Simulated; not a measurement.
# ZrS2 (P-3m1): settings compared, part 2 of 2

## 8. Single point, RPBE, 24.24 Å³/atom (volume scaled by 1.02)

input.yaml

```yaml
crystal:
  lattice:
    - [3.7158295043, 0.0, 0.0]
    - [-1.8579147522, 3.2180027468, 0.0]
    - [0.0, 0.0, 6.0810853085]
  atoms:
    - { symbol: Zr, position: [0.0, 0.0, 0.0] }
    - { symbol: S, position: [0.3333333333, 0.6666666667, 0.23790997] }
    - { symbol: S, position: [0.6666666667, 0.3333333333, 0.76209003] }
hamiltonian:
  xc: rpbe
  pseudopotentials: { kind: paw }
kpoints:
  mp_grid: { grid: [8, 8, 5] }
scf:
  occupations: { method: fermi_dirac, width: 0.05 }
output:
  forces: true
  stress: true
  eigenvalues: true
```

Run with:

```console
$ dft run input.yaml --threads 2 --pin off --max-ram 5120MiB --backend cpu --events-out ev --progress --plain --runs-dir out
```

Run time: 1.2 s. Hardware: 2 threads of Arm Neoverse V2, shared host; peak memory 0.35 GiB.

The run converged. Its results:

| Quantity | Value |
| --- | --- |
| Free energy | -6006.4183 eV |
| Pressure | 0.8 GPa |
| Largest force | 0.095 eV/Å |
| Band gap on the k mesh | 1.12 eV, indirect (least direct gap 1.67 eV) |

Caveat: odd divisions of the mesh miss points on the zone boundary, where band edges often lie, so the gap on the mesh can be too wide; this functional lacks dispersion, which binds the layers, so the pressure and a relaxed spacing across them are unreliable; the PAW data sets come from PBE, with cores solved anew for the run's functional, which leaves a small shift of forces and pressure.

## 9. Single point, RPBE, 24.71 Å³/atom (volume scaled by 1.04)

Edit input.yaml of step 8 so:

```diff
@@ -2,5 +2,5 @@
   lattice:
-    - [3.7158295043, 0.0, 0.0]
-    - [-1.8579147522, 3.2180027468, 0.0]
-    - [0.0, 0.0, 6.0810853085]
+    - [3.7399589434, 0.0, 0.0]
+    - [-1.8699794717, 3.2388994541, 0.0]
+    - [0.0, 0.0, 6.1205739819]
   atoms:
```

Potentials or basis: built-in PAW.

Run with:

```console
$ dft run input.yaml --threads 2 --pin off --max-ram 5120MiB --backend cpu --events-out ev --progress --plain --runs-dir out
```

It took 1.2 s on 2 threads of Arm Neoverse V2, shared host; peak memory 0.35 GiB.

Results (log left out):

* Free energy: -6006.4184 eV
* Pressure: -0.8 GPa
* Largest force: 0.300 eV/Å
* Band gap on the k mesh: 1.13 eV, indirect (least direct gap 1.65 eV)

Caveat: odd divisions of the mesh miss points on the zone boundary, where band edges often lie, so the gap on the mesh can be too wide; this functional lacks dispersion, which binds the layers, so the pressure and a relaxed spacing across them are unreliable; the PAW data sets come from PBE, with cores solved anew for the run's functional, which leaves a small shift of forces and pressure.

## 10. Single point, RPBE, 25.19 Å³/atom (volume scaled by 1.06)

Edit input.yaml of step 9 so:

```diff
@@ -2,5 +2,5 @@
   lattice:
-    - [3.7399589434, 0.0, 0.0]
-    - [-1.8699794717, 3.2388994541, 0.0]
-    - [0.0, 0.0, 6.1205739819]
+    - [3.7637809802, 0.0, 0.0]
+    - [-1.8818904901, 3.2595299432, 0.0]
+    - [0.0, 0.0, 6.1595595806]
   atoms:
@@ -20 +20,5 @@
   eigenvalues: true
+  write_density: true
+  write_potential: true
+  elf: true
+  volumetric_format: npy
```

Run with:

```console
$ dft run input.yaml --threads 2 --pin off --max-ram 5120MiB --backend cpu --events-out ev --progress --plain --runs-dir out
```

It took 1.6 s on 2 threads of Arm Neoverse V2, shared host; peak memory 0.36 GiB.

It converged, with:

```
Free energy            : -6006.4050 eV
Pressure               : -2.2 GPa
Largest force          : 0.491 eV/Å
Band gap on the k mesh : 1.13 eV, indirect (least direct gap 1.64 eV)
```

Caveat: odd divisions of the mesh miss points on the zone boundary, where band edges often lie, so the gap on the mesh can be too wide; this functional lacks dispersion, which binds the layers, so the pressure and a relaxed spacing across them are unreliable; the PAW data sets come from PBE, with cores solved anew for the run's functional, which leaves a small shift of forces and pressure.

## 11. Equation of state, RPBE

No new run: the results of the series are fitted here.

Results:

- Equilibrium volume: 24.48 Å³/atom
- Bulk modulus at fixed shape and positions: 82 GPa
- Pressure derivative of the bulk modulus: 4.0

Energy against volume, from the lowest point:
| volume (Å³/atom) | energy (meV/atom) |
| --- | --- |
| 22.337 | 55.42 |
| 22.813 | 32.15 |
| 23.288 | 15.57 |
| 23.763 | 5.06 |
| 24.238 | 0.04 |
| 24.714 | 0.00 |
| 25.189 | 4.47 |

Caveat: the potentials were made for another functional, which shifts forces and pressure; the cell was scaled at fixed shape and fractional positions, which overstates the stiffness of a crystal with free parameters, most of all of layers and chains; this functional lacks dispersion, which binds the layers, so the pressure and a relaxed spacing across them are unreliable.

## 12. Overview

| task | level | U | points for each segment of the path | hubbard projectors | double counting | gap on the mesh (eV) | pressure (GPa) | largest force (eV/Å) |
| --- | --- | --- | --- | --- | --- | --- | --- | --- |
| band structure | LDA+U | Zr d U = 3 eV | 14 | ortho-atomic (the default) | fll (the default) | 1.35 | -2.0 | 0.13 |
| band structure | PBEsol | - | 14 | - | - | 0.98 | -2.5 | 0.15 |
| equation of state | RPBE | - | - | - | - | - | - | - |

Alike in all rows: potentials or basis built-in PAW; no spin polarisation; cell as given; k mesh 8 × 8 × 5; cutoff (eV) 420; smearing fermi-dirac 0.05 eV.

Caveats: the PAW data sets come from PBE, with cores solved anew for the run's functional, which leaves a small shift of forces and pressure (some runs); this functional lacks dispersion, which binds the layers, so the pressure and a relaxed spacing across them are unreliable (some runs); the potentials were made for another functional, which shifts forces and pressure (some runs); the cell was scaled at fixed shape and fractional positions, which overstates the stiffness of a crystal with free parameters, most of all of layers and chains (some runs).

Total energies depend on the potentials used, so only differences within one code and one set of settings carry meaning.

## 13. How close it comes

Step 2. Against the measured gap of ZrS2, 1.68 eV (indirect; quoted in “Stress-Tuned Optical Transitions in Layered 1T-MX2 (M= Hf, Zr, Sn; X= S, Se) Crystals”, 2022, arxiv:2210.12074), the calculated 1.33 eV is off by -0.35 eV. Spin-orbit coupling on Zr is left out. The value is that of LDA+U, without temperature or zero-point motion. The cell is a database's relaxed one, not the measured one, which moves gaps too.

Step 3. Measured gap of ZrS2: 1.68 eV (indirect; quoted in “Stress-Tuned Optical Transitions in Layered 1T-MX2 (M= Hf, Zr, Sn; X= S, Se) Crystals”, 2022, arxiv:2210.12074). This calculation gives 0.96 eV (-0.72 eV). Spin-orbit coupling on Zr is left out. The value is that of PBEsol, without temperature or zero-point motion. Semilocal functionals fall short of measured gaps as a rule. The cell is a database's relaxed one, not the measured one, which moves gaps too.
